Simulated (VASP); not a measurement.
# GeS: restarted molecular dynamics, 2 variants

GeS, Pnma (no. 62), 8 atoms in the cell. PBE, molecular dynamics; PAW potentials Ge, S (PBE set).

| Restart from | Temperature at the end (K) | The same without a restart (K) | Potential energy at the end (eV/atom) | The same without a restart (eV/atom) | Electronic steps in the first step after the restart |
|---|---|---|---|---|---|
| CONTCAR with velocities, WAVECAR read | 498.0 | 498.0 | -4.36676 | -4.36677 | 4 |
| CONTCAR with velocities, no WAVECAR | 498.0 | 498.0 | -4.36677 | -4.36677 | 14 |

Limits: 120 fs of 8 atoms are too short for converged averages; the cell is only 3.6 Å across, so each atom moves in step with near copies of itself.

## Input of the first row

INCAR.step1:
```
GGA = PE
PREC = Normal
ENCUT = 260
EDIFF = 1E-6
NELMIN = 4
NELM = 60
ALGO = Normal
LREAL = Auto
LASPH = True
ISMEAR = 0
SIGMA = 0.05
ISYM = 0
LWAVE = True
LCHARG = False
IBRION = 0
NSW = 30
POTIM = 2.0
TEBEG = 1000
ISIF = 2
RANDOM_SEED = 580754 0 0
MDALGO = 4
NHC_NCHAINS = 3
NHC_PERIOD = 30
KPAR = 2
```

INCAR.step2, as INCAR.step1 but for:
```
- LWAVE = True
+ LWAVE = False
```

KPOINTS:
```
k-points
0
Gamma
  1 3 3
```

POSCAR.step1:
```
GeS
1.0
   10.4810000000      0.0000000000      0.0000000000
    0.0000000000      3.6460000000      0.0000000000
    0.0000000000      0.0000000000      4.2990000000
Ge S
4 4
Direct
    0.8779000000      0.7500000000      0.8723000000
    0.6221000000      0.2500000000      0.3723000000
    0.3779000000      0.7500000000      0.6277000000
    0.1221000000      0.2500000000      0.1277000000
    0.1505000000      0.7500000000      0.4977000000
    0.3495000000      0.2500000000      0.9977000000
    0.6505000000      0.7500000000      0.0023000000
    0.8495000000      0.2500000000      0.5023000000
```

Commands (each step's output is kept before the next begins):
```
cat potpaw_PBE.64/Ge/POTCAR potpaw_PBE.64/S/POTCAR > POTCAR
cp INCAR.step1 INCAR
cp POSCAR.step1 POSCAR
mpirun -np 2 vasp_std > vasp.out
cp CONTCAR POSCAR
cp INCAR.step2 INCAR
mpirun -np 2 vasp_std > vasp.out
```

Changes of the last row against the first:
```
(step 1)
- LWAVE = True
+ LWAVE = False
```

VASP 6.6.1 took 167 s on 2 cores (Intel Xeon Platinum 8488C (Sapphire Rapids)), a shared host.
